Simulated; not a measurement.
Ba: what changed settings do

All trials start from this input:

```yaml
crystal:
  lattice:
    - [4.3116136979, 0.0, 0.0]
    - [-2.155806849, 3.7339669937, 0.0]
    - [0.0, 0.0, 3.9134133]
  atoms:
    - { symbol: Ba, position: [0.0, 0.0, 0.0] }
basis:
  ecutwfc: 420
kpoints:
  mp_grid: { grid: [6, 6, 4] }
hamiltonian:
  xc: pbe
scf:
  occupations: { method: gaussian, width: 0.1 }
output:
  forces: true
  stress: true
  eigenvalues: true
```

Command:

```bash
dft run input.yaml --threads 1 --pin off --max-ram 1331MiB --backend cpu --events-out ev --progress --plain --runs-dir out
```

The run converges in 6 SCF iterations on 21 irreducible k-points: pressure 0.03 GPa, no gap.

The inputs are trials, many of them unsound on purpose. Their numbers show the effect of the settings and aren't properties of the material. Each trial's input is given as a difference from the reference's; energies are extrapolated to zero smearing where there is one, and pressure is positive in compression.

Problem. Trial 1:

```diff
 basis:
-  ecutwfc: 420
+  ecutwfc: 320
 kpoints:
-  mp_grid: { grid: [6, 6, 4] }
+  mp_grid: { grid: [3, 3, 4], shift: [0.5, 0.5, 0.5] }
+  band_path: { path: [VBM, CBM], npoints: 5 }
 hamiltonian:
-  xc: pbe
+  xc: pw92
+  dispersion: d3bj
 scf:
+  n_extra_bands: 5
```

What happens?

Solution. The run converges in 6 SCF iterations on 8 irreducible k-points: pressure -1.85 GPa, no gap. It warns that the cutoff lies under the recommended one, 420 eV for these potentials; that the dispersion damping is borrowed from another functional; that the mesh lowers the symmetry.

Problem. Trial 2 (volume scaled):

```diff
 crystal:
   lattice:
-    - [4.3116136979, 0.0, 0.0]
-    - [-2.155806849, 3.7339669937, 0.0]
-    - [0.0, 0.0, 3.9134133]
+    - [4.2665918753, 0.0, 0.0]
+    - [-2.1332959377, 3.6949769516, 0.0]
+    - [0.0, 0.0, 3.8725494816]
 basis:
-  ecutwfc: 420
+  ecutwfc: "37 Ry"
 kpoints:
-  mp_grid: { grid: [6, 6, 4] }
+  mp_grid: { kspacing: 1.4 }
```

What does the program give?

Solution. The run converges in 6 SCF iterations on 4 irreducible k-points: energy 665 meV per atom below the reference, pressure -3.63 GPa, gap on the sampled k-points 0.84 eV (the reference is a metal, so it comes from the sampling or the changed settings).

Problem. Trial 3:

```diff
 basis:
-  ecutwfc: 420
+  ecutwfc: "8 Ha"
+  precision: f64
```

How does this run end?

Solution. The run converges in 6 SCF iterations on 21 irreducible k-points: energy 282 meV per atom above the reference, pressure 0.07 GPa (unreliable at so low a cutoff), no gap. It warns that the cutoff lies under the recommended one, 420 eV for these potentials.

Problem. Trial 4:

```diff
 basis:
+  precision: f64
```

How does this run end?

Solution. The run converges in 6 SCF iterations on 21 irreducible k-points: the reference's energy to 0.01 meV per atom, pressure 0.03 GPa, no gap.

Problem. Trial 5:

```diff
 basis:
-  ecutwfc: 420
+  ecutwfc: "20 Ry"
 hamiltonian:
-  xc: pbe
+  xc: blyp
 scf:
+  eigensolver: { mixed_precision: false }
+  convergence: { dr2_threshold: "1e-9 eV" }
+  max_iter: 66
```

What does the program give?

Solution. The run converges in 7 SCF iterations on 21 irreducible k-points: pressure 0.56 GPa, no gap. It warns that the cutoff lies under the recommended one, 420 eV for these potentials; that the SCF threshold is loose for the stress.

Problem. Trial 6:

```diff
 hamiltonian:
+  dispersion: d4
 output:
+  polarization: {}
```

What does the program give?

Solution. The program refuses the input:

```text
Error: output.polarization with scf.occupations: <smearing|tetrahedron|explicit> — the Berry phase is that of a manifold of filled bands, the same in number at every k-point — a smearing, tetrahedron or explicit fill defines no such manifold; use scf.occupations.method: fixed on an insulating deck
```

Next try, with these keys changed back:

```diff
 output:
-  polarization: {}
```

The run converges in 6 SCF iterations on 21 irreducible k-points: pressure -0.37 GPa, no gap.

Problem. Trial 7:

```diff
 basis:
-  ecutwfc: 420
+  ecutwfc: 550
 kpoints:
-  mp_grid: { grid: [6, 6, 4] }
+  mp_grid: { grid: [3, 3, 2] }
 hamiltonian:
-  xc: pbe
+  xc: lda
 scf:
-  occupations: { method: gaussian, width: 0.1 }
+  occupations: { method: fixed, width: 0.1 }
+  max_iter: 85
+md:
+  timestep: 0.5
+  n_steps: 3
+  ensemble: nvt_nose_hoover
+  temperature: 600
+  initial_velocities: maxwell_boltzmann
+  seed: 14
```

What does the program give?

Solution. The program refuses the input:

```text
Error: invalid value for `md.ensemble`: nve and nvt_nose_hoover need at least two atoms in the cell (they keep the centre of mass at rest, so a single atom cannot move); use nvt_langevin, with a temperature, from initial_velocities: zero and with no initial_site_velocities for a single mobile atom, or add a second atom that is free
```

Next try, with these keys changed back:

```diff
-md:
-  timestep: 0.5
-  n_steps: 3
-  ensemble: nvt_nose_hoover
-  temperature: 600
-  initial_velocities: maxwell_boltzmann
-  seed: 14
```

It warns that the bands looked metallic on the way; that the smearing width isn't read. The run stops unconverged after 85 SCF iterations:

```text
Error: did not converge after 85 iterations: dr2 = 5.05e-2 (threshold 1.00e-7), under the density mixer `msr1`, which `scf.mixing.algorithm: auto` chose by the deck's other keys (type `scf.mixing.algorithm: msr1` to keep it); at k-index 5, counted from 0 in this SCF's own list of k-points …
```

Next try, with these keys changed back:

```diff
 scf:
-  occupations: { method: fixed, width: 0.1 }
+  occupations: { method: gaussian, width: 0.1 }
```

The run converges in 7 SCF iterations on 6 irreducible k-points: pressure -3.62 GPa, no gap.

Problem. Trial 8:

```diff
 hamiltonian:
-  xc: pbe
+  xc: revpbe
 scf:
-  occupations: { method: gaussian, width: 0.1 }
+  occupations: { method: fermi_dirac, width: 0.039 }
```

What happens?

Solution. The run converges in 6 SCF iterations on 21 irreducible k-points: pressure 0.51 GPa, no gap.

Problem. Trial 9:

```diff
 basis:
-  ecutwfc: 420
+  ecutwfc: "30 Ry"
```

How does this run end?

Solution. The run converges in 6 SCF iterations on 21 irreducible k-points: energy 0.02 meV per atom above the reference, pressure 0.03 GPa, no gap. It warns that the cutoff lies under the recommended one, 420 eV for these potentials.

Problem. Trial 10:

```diff
 basis:
-  ecutwfc: 420
+  ecutwfc: "36 Ry"
 kpoints:
-  mp_grid: { grid: [6, 6, 4] }
+  mp_grid: { grid: [2, 7, 3] }
 scf:
-  occupations: { method: gaussian, width: 0.1 }
+  occupations: { method: fixed, width: 0.1 }
+  max_iter: 20
```

What does the program give?

Solution. The run converges in 6 SCF iterations on 16 irreducible k-points: energy 137 meV per atom below the reference, pressure -1.09 GPa, gap on the sampled k-points 0.19 eV (the reference is a metal, so it comes from the sampling or the changed settings). It warns that the smearing width isn't read; that the mesh lowers the symmetry.

Problem. Trial 11:

```diff
 kpoints:
-  mp_grid: { grid: [6, 6, 4] }
+  mp_grid: { grid: [-2, 2, 2] }
 scf:
+  max_iter: 50
+accuracy: high
```

How does this run end?

Solution. The program refuses the input:

```text
Error: YAML parse error: error: line 11 column 21: invalid u32
```

Next try, with these keys changed back:

```diff
 kpoints:
-  mp_grid: { grid: [-2, 2, 2] }
+  mp_grid: { grid: [6, 6, 4] }
```

The run converges in 8 SCF iterations on 21 irreducible k-points: the reference's energy to 0.01 meV per atom, pressure 0.03 GPa, no gap.

Problem. Trial 12:

```diff
 kpoints:
-  mp_grid: { grid: [6, 6, 4] }
+  mp_grid: { grid: [3, 3, 2] }
 hamiltonian:
-  xc: pbe
+  xc: pw92
+  dispersion: d3bj
 scf:
+  convergence: { dr2_threshold: "1e-13 eV" }
 output:
-  eigenvalues: true
+  eigenvalues: false
```

What happens?

Solution. The run converges in 9 SCF iterations on 6 irreducible k-points: pressure -4.13 GPa. It warns that the dispersion damping is borrowed from another functional.

Time and hardware: 14 of the runs behind this (1 unconverged or failed) lasted 3 to 20 s of wall time each (median 4.1 s), on one thread (processor not recorded). Of these: LDA single point, 3.1 s; BLYP single point, 3.6 s; revPBE single point, 3.7 s; PBE single point (7 runs), 3.6 to 6.6 s each; PBE+D4 single point, 7.7 s; LDA+D3(BJ) single point (2 runs), 3 to 20 s each. Each time covers all that its run computed. The program was a development build.
